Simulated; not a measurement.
EuZn2Sb2

Level of theory: DFT, r²SCAN, scalar-relativistic, collinear spin; plane waves to 500 eV with PAW datasets, Γ-centred 8×8×4 mesh, 0.05 eV Gaussian smearing. The datasets are the program's generated set soft_2.

```
Eu Sb Zn
1.0
     4.50775    0.00000    0.00000
    -2.25388    3.90383    0.00000
     0.00000    0.00000    7.50034
Eu Sb Zn
1 2 2
Direct
  0.00000 0.00000 0.00000
  0.66667 0.33333 0.73369
  0.33333 0.66667 0.26631
  0.66667 0.33333 0.36277
  0.33333 0.66667 0.63723
```

The chain of runs began from a structure of the Materials Project database, expanded in volume; all values here are this work's own. Such entries can be computed or ordered models and not known phases.

Magnetic state: ferromagnetic, site spin moments Eu 6.89 μB.

Path: Γ–M–K–Γ–A–L–H–A | L–M | H–K, with Γ = (0.000, 0.000, 0.000), M = (0.500, 0.000, 0.000), K = (0.333, 0.333, 0.000), A = (0.000, 0.000, 0.500), L = (0.500, 0.000, 0.500), H = (0.333, 0.333, 0.500) in reciprocal vectors of the calculation's cell.

Bands as a text map, energy in eV from the Fermi level (dashes), each leg drawn with the same width, + spin up, o spin down, # both:
```
  3.71 | ##o+o ++++++oo+ #+##  #+ oo#o#o+ ##o#+ #o##oo+ o####o o+++##++ ooo
  3.43 |##+ oo+  +o+++ oo  #+##  oo+ ##oo#    +# # ###oo#     +++    o+++  
  3.14 |ooo#o+    +oo#+oo+o+ oooo++   +++    +  #    ####    +#       o +++
  2.86 | ooo+o    o#o#o##o#oo   +o++++o##++++ o+++++o o# ++++o     ++++oo o
  2.57 |+#++o+#o##oo#ooo#+oo#+++o+   o++ o    +#    +o# #   o+  ooo    +ooo
  2.29 |o+#o#oo+  ++#++++#+#+ooo#ooooo+ #+oo o#      + ++ooo+  o#++    o+++
  2.00 | # #+++++++ +  +o++ #  o     +#   +###       o#o+ ##  o#+++   o++  
  1.71 |###+       #    +o#######++++  o #o + ooooooo ++o+  o##+   ooo+    
  1.43 |#                +   ##++##### +o ++  ++#++o#+  +#+++#+    +++     
  1.14 |+++       #       +#++          +oo ##oo++ + oo     #              
  0.86 |  #o                          ooo###oo +    +++#  ##               
  0.57 |++ +o    #          ++        ++++   ++         +  ooo             
  0.29 |+   +oo o           #+++     #    +++           o ++++ooo          
  0.00 |-#+--++#+----------++--++++++--------------------+----+++##--------
 -0.29 |##++++++++++++++++++#########++++++++++++++++++++#+++++++++++++++++
 -0.57 |+oo                oo++##++                                        
 -0.86 |+##               o+#++++oo                                        
 -1.14 | ++#              +o+  +o++#o#oo   o           oooo                
 -1.43 |   +o            # +    +oo#+#++######o       o+#+##o              
 -1.71 |ooo +#o         o # ooo###+  +o o+++# +#o  o###o+ +++##oo          
 -2.00 |++#  ++###o     +o #+++   #  ###+    #  +#o+ o+##     #++##o       
 -2.29 | # ## #  o##oo #o+ +o      ooo+#      #oo#+o +o+oo     #o  +###o   
 -2.57 |   o ####++++###+ # +      +++  #      ++  +##+ ++      +##    ####
 -2.86 |   +   +#oo##+ # oo           o  ######o    +o    #######++   o+   
 -3.14 |  # o o#+#+     #++           +     +# +#oo# + o     ++++##oo#+    
 -3.43 |    +o+   #      o #                  #  ++ #  +           ++      
 -3.71 |     +     o    o+                     ##  o                       
 -4.00 |   #       +    +          o##o#         ##+    ##         ##o     
        Γ      M      K      Γ      A      L      H      AL       MH      K
```

Q: By these bands, is it a metal or an insulator, and if it has a gap, where are the band edges on this path?

A: A metal: bands cross the Fermi level.

Formal charges Eu²⁺, Sb³⁻, Zn²⁺ leave Eu²⁺ with an open 4f⁷ shell. The run still finds no gap: within 0.1 eV of the Fermi level the projected states are 58 % Eu 4f, 21 % Sb 5p.

It ran for 76 s on 4 threads of Arm Neoverse V2, on a shared host, peak memory 1.6 GiB.

Without a U the 4f levels of Eu lie too near the Fermi level, so their share of the states there, and what hangs on it, is overstated. No spin–orbit coupling, a notable omission for heavy elements. The run wasn't fully tested for a lower electronic state. Site moments are of spin, integrated over atomic spheres. Only parallel moments were tried, so the real magnetic order may be another.
